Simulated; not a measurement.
## MgO2: the effect of exact exchange

MgO2:

```
CELL_PARAMETERS angstrom
1.60476 0.92651 3.49398
-1.60476 0.92651 3.49398
0.00000 -1.85302 3.49398
ATOMIC_POSITIONS crystal
Mg 0.00000 0.00000 0.00000
O 0.57121 0.57121 0.57121
O 0.42879 0.42879 0.42879
```

The cell comes from a database or a generator and needn't be the stable form of this composition.

Alike in all runs:

```yaml
Program: an electronic-structure code
Task: single point
Functional: HSE06 form with a typed share of exact exchange
Potentials_or_basis: built-in PAW
Cutoff: "420 eV (not typed: the program's choice for these potentials)"
k_mesh: 5 × 5 × 5
Occupations: fermi-dirac, width 0.05 eV
Spin: no spin polarisation
```

Problem. One run gave: gap on the mesh 4.77 eV; pressure -6.8 GPa; largest force 0.99 eV/Å. Which exact exchange did it use?
A. 0.3
B. 0.4
C. 0.5
D. 0.25

Solution. D.

```tsv
exact exchange	gap on the mesh (eV)	pressure (GPa)	largest force (eV/Å)
0.25	4.77	-6.8	0.99
0.3	5.22	-8.0	1.15
0.4	6.12	-10.2	1.47
0.5	7.02	-12.4	1.78
```

Caveats: all runs use coarse meshes; odd divisions of the mesh miss points on the zone boundary, where band edges often lie, so the gap on the mesh can be too wide; the PAW data sets come from PBE, with cores solved anew for the run's functional, which leaves a small shift of forces and pressure; the thresholds are loose for stress; forces of over 1 eV/Å show positions far from the minimum, so gaps and moduli don't describe the material at rest (some runs).

A k mesh can miss the band edges.

Time and hardware: 4 timed runs behind this (inputs of 3 atoms) needed 6.2 to 6.5 s of wall time each, on 2 threads of Intel Xeon 6975P-C (Granite Rapids). Launch command: `dft run input.yaml --threads 2 --pin off --max-ram 5632MiB --backend cpu --events-out ev --progress --plain --runs-dir out`. The hosts were shared, and the program was a development build.
